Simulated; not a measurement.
# Te: other elements on the same sites, part 2 of 3

The structure type of Te is kept and its elements are changed: Te → Se. Wanted are volume, gap and formation energy of each.

DFT PBEsol, scalar-relativistic, plane waves, PAW. Earlier steps stand in the parts before.

### 6 Probe: one point at the start (Se)

Input file input.yaml:

```yaml
crystal:
  lattice:
    - [3.9350188897, 0.0, 0.0]
    - [-1.9675094448, 3.4078263228, 0.0]
    - [0.0, 0.0, 5.4201009243]
  atoms:
    - { symbol: Se, position: [0.2836083135, 0.0, 0.1666666667] }
    - { symbol: Se, position: [0.0, 0.2836083135, 0.8333333333] }
    - { symbol: Se, position: [0.7163916865, 0.7163916865, 0.5] }
basis:
  ecutwfc: 420
kpoints:
  mp_grid: { grid: [6, 6, 4] }
hamiltonian:
  xc: pbesol
scf:
  occupations: { method: gaussian, width: 0.1 }
output:
  forces: true
  stress: true
  eigenvalues: true
```

The program printed (excerpt; [...] marks lines left out):

```text
Warning: RAYON_NUM_THREADS=1 ignored (pool sized by the plan → 1); use --threads N
[...]
Pseudopotentials: kind: paw
Pseudopotential: Se, paw, valence charge 16, recommended cutoff 420 eV (normal), Se.paw
Functional definition: PBEsol
[...]
Crystal: 3 atoms, lattice volume = 72.683 Å³
Basis set: ecut = 420 eV, 1447 PW (Γ), exchange–correlation on 54×54×80 points (8 copies of the dense FFT grid, shifted against one another)
[...]
Fermi energy:    8.463524 eV
[...]
--- Forces (eV/Å), atoms counted from 1 ---
  atom   1  Se    -0.72541563     0.00000000     0.00000000
  atom   2  Se     0.36270781    -0.62822836    -0.00000000
  atom   3  Se     0.36270781     0.62822836     0.00000000
[...]
--- Stress (GPa, compression-positive) ---
       -4.704768      -0.000000       0.000000
       -0.000000      -4.704768      -0.000000
        0.000000      -0.000000      -8.370593
  P = ⅓ Tr σ = -5.9267 GPa (-59.267 kbar)
--- Band table (eV; the first three rows and the last of 24) ---
[...]
```

Run time: 2.3 s. Hardware: 1 thread of an x86-64 CPU, shared host; peak memory 0.37 GiB.

With stress or forces this large, a rough relaxation on a coarse mesh goes ahead of the careful one.

### 7 Coarse relaxation (Se)

input.yaml: that of step 6 with these lines changed.

```diff
@@ -21 +21,6 @@
   eigenvalues: true
+relax:
+  adjacent_minimum: "off"
+  f_tol: 0.05
+  max_steps: 60
+  cell: { stress_tol: 0.5 }
```

The program printed:

```text
Warning: RAYON_NUM_THREADS=1 ignored (pool sized by the plan → 1); use --threads N
[... 6 set-up lines as earlier in the session ...]
Crystal: 3 atoms, lattice volume = 72.683 Å³
Basis set: ecut = 420 eV, 1447 PW (Γ), exchange–correlation on 54×54×80 points (8 copies of the dense FFT grid, shifted against one another)
Bands: 29, of which v1, the nominal top of the filled ones, is band 24 counted from 1 (23 counted from 0)
[... 1 set-up line as earlier in the session ...]
Space group: P3221 (ITA 154), of the structure as read, at distance tolerance 4.2e-5 Å
k-points: 24 of 144 (time reversal used)
Non-local potential: Se, projectors of the file, l = 0: 2, l = 1: 2, l = 2: 3, l = 3: 1
[... 1 set-up line as earlier in the session ...]
PAW frozen core: Se, regenerated for the run's functional, and the local potential with it (the file was generated under x = pbe(κ = 0.804, μ = 0.2195149727645171), c = pbe(β = 0.06672455060314922))
PAW one-centre angular grid: Se, 590 points (default); XC on 64 Gauss nodes
[... 3 set-up lines as earlier in the session ...]
SCF iter   1: F=—  HF=-16272.364128 eV  |F-HF|=—  |Δ(HF+E_count)|=         —  Δρ=1.75e-3  dr2=1.94e-3  ethr=1.77e-3  ⟨swp⟩=5.6  Hψ=2755  notcnv=0
preconditioner: auto → Resta (q_TF=auto, 2.546 Å⁻¹)  ε∞=4.5  [insulator: Δε(μ)=0.360 eV  Ē_g=9.933 eV  σ=0.100 eV  W_gap=0.61  n_scr=22 (ndim 8)  ℏωp=18.5 eV  f_vac=0.030  D(μ)=0.43/eV (n_scr^D=0)  ε∞_Penn≈4.5]
SCF iter   2: F=—  HF=-16272.362982 eV  |F-HF|=—  |Δ(HF+E_count)|=   1.15e-3  Δρ=1.09e-3  dr2=7.47e-4  ethr=4.04e-6  ⟨swp⟩=2.0  Hψ=1464  notcnv=0
SCF iter   3: F=—  HF=-16272.363175 eV  |F-HF|=—  |Δ(HF+E_count)|=   1.93e-4  Δρ=4.16e-4  dr2=1.31e-4  ethr=1.56e-6  ⟨swp⟩=2.0  Hψ=743  notcnv=0
SCF iter   4: F=—  HF=-16272.363229 eV  |F-HF|=—  |Δ(HF+E_count)|=   5.44e-5  Δρ=7.88e-5  dr2=4.56e-6  ethr=2.74e-7  ⟨swp⟩=2.0  Hψ=892  notcnv=0
SCF iter   5: F=—  HF=-16272.363230 eV  |F-HF|=—  |Δ(HF+E_count)|=   8.90e-7  Δρ=1.28e-5  dr2=1.27e-7  ethr=9.49e-9  ⟨swp⟩=2.0  Hψ=892  notcnv=0
SCF iter   6: F=-16272.363230 eV  HF=-16272.363230 eV  |F-HF|=5.36e-9  |Δ(HF+E_count)|=   1.72e-7  Δρ=2.73e-6  dr2=4.12e-9  ethr=2.08e-10  ⟨swp⟩=6.7  Hψ=2708  notcnv=0
SCF 1 converged in 6 iterations: F = -16272.363230 eV  dr2 = 4.12e-9
relax step   1: F+E_penalty+E_count = -16272.36323015 eV  Δ(F+E_penalty+E_count) = +0.000e0 eV  max|allowed force component| = 7.254e-1 eV/Å  Δτ_max = 0.0000 Å  P = -5.927 GPa  Ω = 72.683 Å³  (6 SCF iters, dr2 threshold 1.00e-7 eV, accepted)
Crystal: 3 atoms, lattice volume = 65.633 Å³
Basis set: ecut = 420 eV, 1277 PW (Γ), exchange–correlation on 54×54×80 points (8 copies of the dense FFT grid, shifted against one another)
[... 2 set-up lines as earlier in the session ...]
iter 1 solved again at ethr=4.63e-5 eV; its pass at ethr=3.10e-3 eV (dr2=2.22e-2 eV) is discarded
SCF iter   1: F=—  HF=-16272.557893 eV  |F-HF|=—  |Δ(HF+E_count)|=         —  Δρ=6.24e-3  dr2=2.20e-2  ethr=4.63e-5  ⟨swp⟩=1.3  Hψ=3599  notcnv=0
preconditioner: auto → Resta (q_TF=auto, 2.590 Å⁻¹)  ε∞=4.4  [insulator: Δε(μ)=0.160 eV  Ē_g=10.573 eV  σ=0.100 eV  W_gap=0.73  n_scr=22 (ndim 8)  ℏωp=19.4 eV  f_vac=0.008  D(μ)=0.23/eV (n_scr^D=0)  ε∞_Penn≈4.4]
SCF iter   2: F=—  HF=-16272.553140 eV  |F-HF|=—  |Δ(HF+E_count)|=   4.75e-3  Δρ=3.38e-3  dr2=6.79e-3  ethr=4.58e-5  ⟨swp⟩=2.0  Hψ=988  notcnv=0
SCF iter   3: F=—  HF=-16272.551751 eV  |F-HF|=—  |Δ(HF+E_count)|=   1.39e-3  Δρ=6.41e-4  dr2=3.64e-4  ethr=1.41e-5  ⟨swp⟩=2.9  Hψ=1202  notcnv=0
SCF iter   4: F=—  HF=-16272.551591 eV  |F-HF|=—  |Δ(HF+E_count)|=   1.60e-4  Δρ=2.68e-4  dr2=4.32e-5  ethr=7.58e-7  ⟨swp⟩=2.0  Hψ=1273  notcnv=0
SCF iter   5: F=—  HF=-16272.551609 eV  |F-HF|=—  |Δ(HF+E_count)|=   1.80e-5  Δρ=4.99e-5  dr2=1.51e-6  ethr=9.01e-8  ⟨swp⟩=2.0  Hψ=911  notcnv=0
SCF iter   6: F=-16272.551611 eV  HF=-16272.551611 eV  |F-HF|=4.82e-8  |Δ(HF+E_count)|=   1.78e-6  Δρ=8.67e-6  dr2=3.77e-8  ethr=6.25e-10  ⟨swp⟩=6.5  Hψ=3213  notcnv=0
SCF 2 converged in 6 iterations: F = -16272.551611 eV  dr2 = 3.77e-8
relax step   2: F+E_penalty+E_count = -16272.55161123 eV  Δ(F+E_penalty+E_count) = -1.884e-1 eV  max|allowed force component| = 1.040e-1 eV/Å  Δτ_max = 0.0609 Å  P = +2.978 GPa  Ω = 65.633 Å³  energy of the carried Pulay correction = +6.773e-4 eV  (6 SCF iters, dr2 threshold 3.00e-7 eV, accepted)
Crystal: 3 atoms, lattice volume = 70.183 Å³
Basis set: ecut = 420 eV, 1385 PW (Γ), exchange–correlation on 54×54×80 points (8 copies of the dense FFT grid, shifted against one another)
iter 1 solved again at ethr=9.37e-6 eV; its pass at ethr=3.10e-3 eV (dr2=4.50e-3 eV) is discarded
SCF iter   1: F=—  HF=-16272.605267 eV  |F-HF|=—  |Δ(HF+E_count)|=         —  Δρ=3.40e-3  dr2=4.41e-3  ethr=9.37e-6  ⟨swp⟩=2.0  Hψ=3967  notcnv=0
preconditioner: auto → Resta (q_TF=auto, 2.561 Å⁻¹)  ε∞=4.3  [insulator: Δε(μ)=0.135 eV  Ē_g=10.426 eV  σ=0.100 eV  W_gap=0.65  n_scr=22 (ndim 8)  ℏωp=18.8 eV  f_vac=0.028  D(μ)=0.28/eV (n_scr^D=0)  ε∞_Penn≈4.3]
SCF iter   2: F=—  HF=-16272.604776 eV  |F-HF|=—  |Δ(HF+E_count)|=   4.91e-4  Δρ=1.92e-3  dr2=1.53e-3  ethr=9.18e-6  ⟨swp⟩=1.0  Hψ=696  notcnv=0
SCF iter   3: F=—  HF=-16272.604694 eV  |F-HF|=—  |Δ(HF+E_count)|=   8.17e-5  Δρ=2.31e-4  dr2=3.40e-5  ethr=3.19e-6  ⟨swp⟩=2.0  Hψ=912  notcnv=0
SCF iter   4: F=—  HF=-16272.604709 eV  |F-HF|=—  |Δ(HF+E_count)|=   1.43e-5  Δρ=5.93e-5  dr2=2.29e-6  ethr=7.09e-8  ⟨swp⟩=2.9  Hψ=1271  notcnv=0
SCF iter   5: F=—  HF=-16272.604708 eV  |F-HF|=—  |Δ(HF+E_count)|=   1.98e-7  Δρ=2.58e-5  dr2=4.09e-7  ethr=6.25e-10  ⟨swp⟩=7.0  Hψ=3673  notcnv=0
SCF iter   6: F=-16272.604709 eV  HF=-16272.604709 eV  |F-HF|=4.35e-8  |Δ(HF+E_count)|=   9.38e-8  Δρ=8.14e-6  dr2=3.40e-8  ethr=6.25e-10  ⟨swp⟩=5.3  Hψ=2917  notcnv=0
SCF 3 converged in 6 iterations: F = -16272.604709 eV  dr2 = 3.40e-8
relax step   3: F+E_penalty+E_count = -16272.60470863 eV  Δ(F+E_penalty+E_count) = -5.310e-2 eV  max|allowed force component| = 4.757e-3 eV/Å  Δτ_max = 0.0601 Å  P = +0.268 GPa  Ω = 70.183 Å³  energy of the carried Pulay correction = +2.272e-4 eV  (6 SCF iters, dr2 threshold 3.00e-7 eV, accepted)
Crystal: 3 atoms, lattice volume = 71.144 Å³
Basis set: ecut = 420 eV, 1409 PW (Γ), exchange–correlation on 54×54×80 points (8 copies of the dense FFT grid, shifted against one another)
iter 1 solved again at ethr=2.30e-6 eV; its pass at ethr=3.10e-3 eV (dr2=1.10e-3 eV) is discarded
SCF iter   1: F=—  HF=-16272.615809 eV  |F-HF|=—  |Δ(HF+E_count)|=         —  Δρ=1.60e-3  dr2=1.24e-3  ethr=2.30e-6  ⟨swp⟩=2.9  Hψ=4435  notcnv=0
preconditioner: auto → Resta (q_TF=auto, 2.555 Å⁻¹)  ε∞=4.2  [insulator: Δε(μ)=0.378 eV  Ē_g=10.406 eV  σ=0.100 eV  W_gap=0.99  n_scr=22 (ndim 8)  ℏωp=18.7 eV  f_vac=0.029  D(μ)=0.01/eV (n_scr^D=0)  ε∞_Penn≈4.2]
SCF iter   2: F=—  HF=-16272.615638 eV  |F-HF|=—  |Δ(HF+E_count)|=   1.72e-4  Δρ=8.93e-4  dr2=4.21e-4  ethr=2.30e-6  ⟨swp⟩=1.0  Hψ=696  notcnv=0
SCF iter   3: F=—  HF=-16272.615578 eV  |F-HF|=—  |Δ(HF+E_count)|=   5.93e-5  Δρ=9.98e-5  dr2=4.63e-6  ethr=8.77e-7  ⟨swp⟩=2.0  Hψ=912  notcnv=0
SCF iter   4: F=—  HF=-16272.615583 eV  |F-HF|=—  |Δ(HF+E_count)|=   4.29e-6  Δρ=5.24e-5  dr2=1.36e-6  ethr=6.25e-10  ⟨swp⟩=8.7  Hψ=4256  notcnv=0
SCF iter   5: F=—  HF=-16272.615583 eV  |F-HF|=—  |Δ(HF+E_count)|=   3.19e-7  Δρ=1.93e-5  dr2=3.09e-7  ethr=2.83e-9  ⟨swp⟩=2.7  Hψ=1350  notcnv=0
SCF iter   6: F=-16272.615583 eV  HF=-16272.615583 eV  |F-HF|=5.56e-9  |Δ(HF+E_count)|=   7.65e-8  Δρ=5.04e-6  dr2=3.18e-8  ethr=6.25e-10  ⟨swp⟩=4.0  Hψ=2520  notcnv=0
SCF 4 converged in 6 iterations: F = -16272.615583 eV  dr2 = 3.18e-8
relax step   4: F+E_penalty+E_count = -16272.61558308 eV  Δ(F+E_penalty+E_count) = -1.087e-2 eV  max|allowed force component| = 5.905e-2 eV/Å  Δτ_max = 0.0001 Å  P = +0.138 GPa  Ω = 71.144 Å³  energy of the carried Pulay correction = +1.383e-4 eV  (6 SCF iters, dr2 threshold 3.00e-7 eV, accepted)
Crystal: 3 atoms, lattice volume = 72.100 Å³
iter 1 solved again at ethr=1.15e-6 eV; its pass at ethr=3.10e-3 eV (dr2=5.54e-4 eV) is discarded
SCF iter   1: F=—  HF=-16272.617649 eV  |F-HF|=—  |Δ(HF+E_count)|=         —  Δρ=1.13e-3  dr2=5.20e-4  ethr=1.15e-6  ⟨swp⟩=2.7  Hψ=4266  notcnv=0
preconditioner: auto → Resta (q_TF=auto, 2.549 Å⁻¹)  ε∞=4.2  [insulator: Δε(μ)=0.462 eV  Ē_g=10.426 eV  σ=0.100 eV  W_gap=1.00  n_scr=22 (ndim 8)  ℏωp=18.6 eV  f_vac=0.033  D(μ)=0.00/eV (n_scr^D=0)  ε∞_Penn≈4.2]
SCF iter   2: F=—  HF=-16272.617576 eV  |F-HF|=—  |Δ(HF+E_count)|=   7.30e-5  Δρ=6.02e-4  dr2=1.54e-4  ethr=1.08e-6  ⟨swp⟩=1.9  Hψ=1175  notcnv=0
SCF iter   3: F=—  HF=-16272.617556 eV  |F-HF|=—  |Δ(HF+E_count)|=   1.97e-5  Δρ=7.85e-5  dr2=4.19e-6  ethr=3.21e-7  ⟨swp⟩=2.9  Hψ=1263  notcnv=0
SCF iter   4: F=—  HF=-16272.617553 eV  |F-HF|=—  |Δ(HF+E_count)|=   3.02e-6  Δρ=3.52e-5  dr2=5.27e-7  ethr=8.73e-9  ⟨swp⟩=2.0  Hψ=1273  notcnv=0
SCF iter   5: F=-16272.617553 eV  HF=-16272.617553 eV  |F-HF|=5.24e-10  |Δ(HF+E_count)|=   1.72e-7  Δρ=4.46e-6  dr2=1.24e-8  ethr=4.54e-10  ⟨swp⟩=7.0  Hψ=3541  notcnv=0
SCF 5 converged in 5 iterations: F = -16272.617553 eV  dr2 = 1.24e-8
relax step   5: F+E_penalty+E_count = -16272.61755328 eV  Δ(F+E_penalty+E_count) = -1.970e-3 eV  max|allowed force component| = 4.487e-2 eV/Å  Δτ_max = 0.0188 Å  P = +0.399 GPa  Ω = 72.100 Å³  energy of the carried Pulay correction = +5.182e-5 eV  (5 SCF iters, dr2 threshold 2.18e-7 eV, accepted)
Crystal: 3 atoms, lattice volume = 72.542 Å³
iter 1 solved again at ethr=9.38e-8 eV; its pass at ethr=3.10e-3 eV (dr2=4.50e-5 eV) is discarded
SCF iter   1: F=—  HF=-16272.618039 eV  |F-HF|=—  |Δ(HF+E_count)|=         —  Δρ=2.09e-4  dr2=3.46e-5  ethr=9.38e-8  ⟨swp⟩=3.0  Hψ=3774  notcnv=0
preconditioner: auto → Resta (q_TF=auto, 2.547 Å⁻¹)  ε∞=4.2  [insulator: Δε(μ)=0.458 eV  Ē_g=10.393 eV  σ=0.100 eV  W_gap=1.00  n_scr=22 (ndim 8)  ℏωp=18.5 eV  f_vac=0.034  D(μ)=0.00/eV (n_scr^D=0)  ε∞_Penn≈4.2]
SCF iter   2: F=—  HF=-16272.618033 eV  |F-HF|=—  |Δ(HF+E_count)|=   5.65e-6  Δρ=1.19e-4  dr2=1.17e-5  ethr=7.20e-8  ⟨swp⟩=2.0  Hψ=1272  notcnv=0
SCF iter   3: F=—  HF=-16272.618032 eV  |F-HF|=—  |Δ(HF+E_count)|=   1.64e-6  Δρ=2.73e-5  dr2=8.58e-7  ethr=2.44e-8  ⟨swp⟩=3.0  Hψ=1298  notcnv=0
SCF iter   4: F=-16272.618032 eV  HF=-16272.618032 eV  |F-HF|=7.02e-8  |Δ(HF+E_count)|=   1.98e-7  Δρ=1.10e-5  dr2=7.21e-8  ethr=6.25e-10  ⟨swp⟩=7.0  Hψ=3709  notcnv=0
SCF 6 converged in 4 iterations: F = -16272.618032 eV  dr2 = 7.21e-8
relax step   6: F+E_penalty+E_count = -16272.61803170 eV  Δ(F+E_penalty+E_count) = -4.784e-4 eV  max|allowed force component| = 3.932e-3 eV/Å  Δτ_max = 0.0004 Å  P = -0.039 GPa  Ω = 72.542 Å³  energy of the carried Pulay correction = +1.244e-5 eV  (4 SCF iters, dr2 threshold 3.00e-7 eV, accepted)
Basis set: ecut = 420 eV, 1409 PW (Γ), exchange–correlation on 60×60×72 points (8 copies of the dense FFT grid, shifted against one another)
[... 1 set-up line as earlier in the session ...]
iter 1 solved again at ethr=5.95e-8 eV; its pass at ethr=3.10e-3 eV (dr2=2.85e-5 eV) is discarded
SCF iter   1: F=—  HF=-16272.615602 eV  |F-HF|=—  |Δ(HF+E_count)|=         —  Δρ=7.30e-4  dr2=8.68e-6  ethr=5.95e-8  ⟨swp⟩=2.5  Hψ=4453  notcnv=0
preconditioner: auto → Resta (q_TF=auto, 2.547 Å⁻¹)  ε∞=4.2  [insulator: Δε(μ)=0.459 eV  Ē_g=10.395 eV  σ=0.100 eV  W_gap=1.00  n_scr=22 (ndim 8)  ℏωp=18.5 eV  f_vac=0.034  D(μ)=0.00/eV (n_scr^D=0)  ε∞_Penn≈4.2]
SCF iter   2: F=—  HF=-16272.617406 eV  |F-HF|=—  |Δ(HF+E_count)|=   1.80e-3  Δρ=3.69e-4  dr2=2.21e-6  ethr=1.81e-8  ⟨swp⟩=2.0  Hψ=905  notcnv=0
SCF iter   3: F=—  HF=-16272.617994 eV  |F-HF|=—  |Δ(HF+E_count)|=   5.89e-4  Δρ=1.73e-5  dr2=2.19e-8  ethr=4.61e-9  ⟨swp⟩=2.0  Hψ=905  notcnv=0
SCF iter   4: F=—  HF=-16272.617996 eV  |F-HF|=—  |Δ(HF+E_count)|=   1.16e-6  Δρ=2.69e-6  dr2=6.73e-9  ethr=6.25e-12  ⟨swp⟩=5.2  Hψ=2934  notcnv=0
SCF iter   5: F=—  HF=-16272.617996 eV  |F-HF|=—  |Δ(HF+E_count)|=   4.81e-9  Δρ=1.64e-6  dr2=3.04e-9  ethr=6.25e-12  ⟨swp⟩=4.0  Hψ=2468  notcnv=0
SCF iter   6: F=-16272.617996 eV  HF=-16272.617996 eV  |F-HF|=2.22e-10  |Δ(HF+E_count)|=   2.50e-9  Δρ=6.65e-7  dr2=5.34e-10  ethr=6.25e-12  ⟨swp⟩=4.0  Hψ=2417  notcnv=0
SCF 7 converged in 6 iterations: F = -16272.617996 eV  dr2 = 5.34e-10
relax step   7: F+E_penalty+E_count = -16272.61799566 eV  Δ(F+E_penalty+E_count) = +3.604e-5 eV  max|allowed force component| = 3.954e-3 eV/Å  Δτ_max = 0.0000 Å  P = -0.040 GPa  Ω = 72.542 Å³  stress off target by 6.33e-2 GPa  SCF on the basis re-selected at this cell (its energy is not comparable with the rows above)  (6 SCF iters)
basis re-selected at this cell: Δ(F+E_penalty+E_count) = +3.604e-5 eV, ΔP = -0.000 GPa vs the last step (what re-selecting the basis moved, of the pressure what is left beyond the Pulay correction that the steps carried, after the strain that the cell walked since its last selection, with what the two solves' SCF thresholds leave and, on support functions, any second-order correction that the steps lacked; it is no measure of the basis error at this ecutwfc). The dense FFT grid was sized anew with the basis: this SCF ran on 30×30×36 points, the steps before it on 27×27×40, so part of this shift can come from that change (see relax.cell in the input reference). This SCF's stress stands 6.33e-2 GPa from its target on what of the cell is left free (relax.cell.stress_tol is 5.00e-1 GPa) and its largest allowed force component is 3.95e-3 eV/Å (relax.f_tol is 5.00e-2 eV/Å): within both
SCF converged after 6 iterations
Free energy (F): -16272.617996 eV
Harris-Foulkes:  -16272.617996 eV  (|F-HF|=2.22e-10)
Internal energy: -16272.617984 eV  (E = F + TS)
E sigma→0 (E₀):  -16272.617990 eV
Entropy (-TS):   -0.000011 eV (-0.004 meV/atom)
Fermi energy:    8.695767 eV
--- Per-component energies (eV) ---
  E_band       = -1160.330656
  E_kinetic    = 351.369207
  E_local      = -7157.724519  (includes V_loc(G=0)·N_el)
  E_nonlocal   = -1773.659094
  E_hartree    = 3531.516839
  E_xc         = -308.420314
  E_vxc        = -292.128814  (∫ρ·V_xc dr)
  E_paw        = -5605.715121  (= ΣΔE_a)
  E_vpaw       = 648.779293  (= ΣTr[D̂ρ^β])
  E_aug_tail   = -0.001813  (compensation charges beyond the density's cutoff)
  E_ewald      = -5313.008519
  E_core_change = 3.025351  (= ΣΔE_core)
  E_smearing   = -0.000011  (= −TS)
  E_closure    = -0.000000  (closes the sum)
  Σ components = -16272.617996   (vs F -16272.617996, Δ=0.00e0)
--- Forces (eV/Å), atoms counted from 1 ---
  atom   1  Se    -0.00395449     0.00000000     0.00000000
  atom   2  Se     0.00197725    -0.00342469     0.00000000
  atom   3  Se     0.00197725     0.00342469    -0.00000000
  max |Σ_I F_I| component: 1.82e-17 eV/Å
--- Stress (GPa, compression-positive) ---
       -0.028100       0.000000       0.000000
        0.000000      -0.028100       0.000000
        0.000000       0.000000      -0.063253
  P = ⅓ Tr σ = -0.0398 GPa (-0.398 kbar)
--- Band table (eV; the first three rows and the last of 24) ---
  k-point 0: bands = ["-39.9885", "-39.9885", "-39.9601", "-39.9558", "-39.9558", "-39.9174", "-39.8021", "-39.7981", "-39.7981", "-39.7591", "-39.7591", "-39.7576", "-39.7292", "-39.7118", "-39.7118", "-7.6057", "-3.5075", "-3.5075", "4.7658", "4.9935", "4.9935", "6.5550", "6.5550", "7.9137", "9.8985", "9.8985", "10.4898", "14.7349", "14.7349"]
  k-point 1: bands = ["-39.9990", "-39.9756", "-39.9614", "-39.9600", "-39.9479", "-39.9227", "-39.8019", "-39.7999", "-39.7963", "-39.7599", "-39.7583", "-39.7577", "-39.7269", "-39.7159", "-39.7094", "-7.3212", "-5.1657", "-1.8518", "4.2495", "4.9467", "5.4304", "6.6034", "6.8410", "7.6865", "9.5184", "9.5827", "9.9187", "14.4801", "15.5434"]
  k-point 2: bands = ["-40.0029", "-39.9660", "-39.9660", "-39.9614", "-39.9354", "-39.9354", "-39.8012", "-39.8012", "-39.7956", "-39.7603", "-39.7578", "-39.7578", "-39.7215", "-39.7215", "-39.7087", "-6.4863", "-6.4863", "-1.0261", "3.7594", "5.3300", "5.3300", "7.0595", "7.0959", "7.0959", "9.3431", "9.3431", "9.3548", "13.9963", "15.4061"]
  k-point 23: bands = ["-40.0026", "-39.9655", "-39.9655", "-39.9608", "-39.9355", "-39.9355", "-39.8015", "-39.8015", "-39.7950", "-39.7614", "-39.7572", "-39.7572", "-39.7242", "-39.7242", "-39.7044", "-5.6372", "-5.6372", "-2.8595", "2.4496", "2.8837", "2.8837", "7.2894", "8.4592", "8.4592", "8.9183", "10.6507", "10.6507", "15.5194", "16.8608"]
--- Relaxed structure (6 steps of the walk, 6 accepted, 1 SCFs on fresh bases) ---
  F+E_penalty+E_count = -16272.61799566 eV   max|allowed force component| = 3.954e-3 eV/Å   (the final SCF, on the basis selected at the relaxed cell)
  cell:  # Å, volume = 72.5420 Å³
    - [4.044968694774581, -2.967413209476393e-11, 2.0035425940950536e-18]
    - [-2.022484347361592, 3.503045647202407, -4.007085188190092e-18]
    - [2.7596825759841583e-18, -4.779910434448078e-18, 5.1195138326862475]
  atoms:
    - { symbol: Se, position: [0.24821978333509934, 2.7895374906485895e-19, 0.16666666666666669] }
    - { symbol: Se, position: [-1.387778780781446e-17, 0.2482197833350993, 0.8333333333333334] }
    - { symbol: Se, position: [0.7517802166649006, 0.7517802166649006, 0.49999999999999994] }
```

It took 21 s on 1 thread of an x86-64 CPU, shared host; peak memory 0.39 GiB.

The steps of the relaxation:

| step | energy from step 1 (eV/cell) | largest force component (eV/Å) | pressure (GPa) | volume (Å³) |
| --- | --- | --- | --- | --- |
| 1 | 0.0000 | 0.7254 | -5.93 | 72.68 |
| 2 | -0.1884 | 0.1040 | 2.98 | 65.63 |
| 3 | -0.2415 | 0.0048 | 0.27 | 70.18 |
| 4 | -0.2524 | 0.0591 | 0.14 | 71.14 |
| 5 | -0.2543 | 0.0449 | 0.40 | 72.10 |
| 6 | -0.2548 | 0.0039 | -0.04 | 72.54 |
| 7 | -0.2548 | 0.0040 | -0.04 | 72.54 |

Step 1 is the start. Step 7 repeats the geometry before it on a plane-wave basis chosen anew for that cell, so its energy need not be comparable with the rows above.

|  | before | after | change |
| --- | --- | --- | --- |
| a (Å) | 3.935 | 4.045 | +2.8 % |
| b (Å) | 3.935 | 4.045 | +2.8 % |
| c (Å) | 5.420 | 5.120 | -5.5 % |
| volume (Å³/atom) | 24.23 | 24.18 | -0.2 % |
| shortest distance (Å) | 2.646 | 2.436 | -7.9 % |
| space group (0.01 Å) | P3_221 | P3_221 | same |

Forces and stress were held to the start's 6 operations: a distortion of lower symmetry was not tested.

(Continued in part 3 of 3.)
